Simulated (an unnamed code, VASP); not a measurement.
Two plane-wave programs on InGaAs2

Contents of INCAR:

```
SYSTEM = InGaAs2
PREC     = Accurate       ! precision mode
ENCUT    = 520            ! plane-wave cutoff, eV
EDIFF    = 1E-7           ! SCF threshold, eV
ISMEAR   = -1             ! smearing method
SIGMA    = 0.05           ! smearing width, eV
LREAL    = .False.        ! projectors in reciprocal space
LASPH    = .True.         ! aspherical terms in the spheres
NELM     = 100            ! most SCF steps
ALGO     = Normal         ! electronic algorithm
ISIF     = 2              ! what is computed and relaxed
LWAVE    = .False.        ! write WAVECAR
LCHARG   = .False.        ! write CHGCAR
GGA      = PE             ! functional
NBANDS   = 26             ! bands
```

The input KPOINTS:

```
regular mesh
0
Gamma
  6 6 5
  0 0 0
```

File POSCAR:

```
InGaAs2
1.0
    4.2250012014      0.0000000000      0.0000000000
    0.0000000000      4.2250012014      0.0000000000
    0.0000000000      0.0000000000      5.9621480000
In As Ga
1 2 1
Direct
    0.0000000000      0.0000000000      0.5000000000
    0.0000000000      0.5000000000      0.2315250000
    0.5000000000      0.0000000000      0.7684750000
    0.5000000000      0.5000000000      0.0000000000
```

Contents of input.yaml:

```yaml
crystal:
  lattice:
    - [4.2250012014, 0.0, 0.0]
    - [0.0, 4.2250012014, 0.0]
    - [0.0, 0.0, 5.962148]
  atoms:
    - { symbol: In, position: [0.0, 0.0, 0.5] }
    - { symbol: As, position: [0.0, 0.5, 0.231525] }
    - { symbol: As, position: [0.5, 0.0, 0.768475] }
    - { symbol: Ga, position: [0.5, 0.5, 0.0] }
hamiltonian:
  xc: pbe
  pseudopotentials: { kind: paw }
kpoints:
  mp_grid: { grid: [6, 6, 5] }
scf:
  occupations: { method: fermi_dirac, width: 0.05 }
output:
  forces: true
  stress: true
  eigenvalues: true
```

The cell comes from a database or a generator and needn't be the stable form of this composition.

Alike in both runs: task single point; functional PBE; k mesh 6 × 6 × 5; occupations fermi-dirac, width 0.05 eV; no spin polarisation.

|  | VASP | unnamed code |
| --- | --- | --- |
| version | VASP 6.6.1 | unnamed code |
| potentials or method | VASP PAW PBE potentials, release 64 (In_d, As, Ga_d) | unnamed-code PAW |
| plane-wave cutoff (eV) | 520 | 420 |
| valence electrons in the cell | 36 | 56 |

```tsv
	VASP	unnamed code	unnamed code less VASP
gap on the k mesh at the Fermi level (eV)	none	none	-
pressure (GPa)	0.1	0.0	-0.10
largest component of the traceless stress (GPa)	0.19	0.19	+0.003
rms of the force components (eV/Å)	0.021	0.024	+0.0027
```

Atom by atom the forces differ by 0.003 eV/Å (rms over components). A gap of «none» marks a metal or a gap that the smearing closes. The functional is the same, so the differences come from potentials, cutoffs and numerics. The two sets of potentials don't hold the same shells in valence.

Cost of the runs:

|  | VASP | unnamed code |
| --- | --- | --- |
| wall time | not given | 2.3 s |
| run on | 1 core | 2 threads |
| processor | Intel Xeon 6975P-C (Granite Rapids) | Intel Xeon Platinum 8581C (Emerald Rapids) |
| launch command | `mpirun -np 1 vasp_std > vasp.out` | `dft run input.yaml --threads 2 --pin off --max-ram 5120MiB --backend cpu --events-out ev --progress --plain --runs-dir out` |

Each run was timed once on a host shared with other jobs, which can slow it. A time includes anything else that the run computed. The unnamed code was a development build.
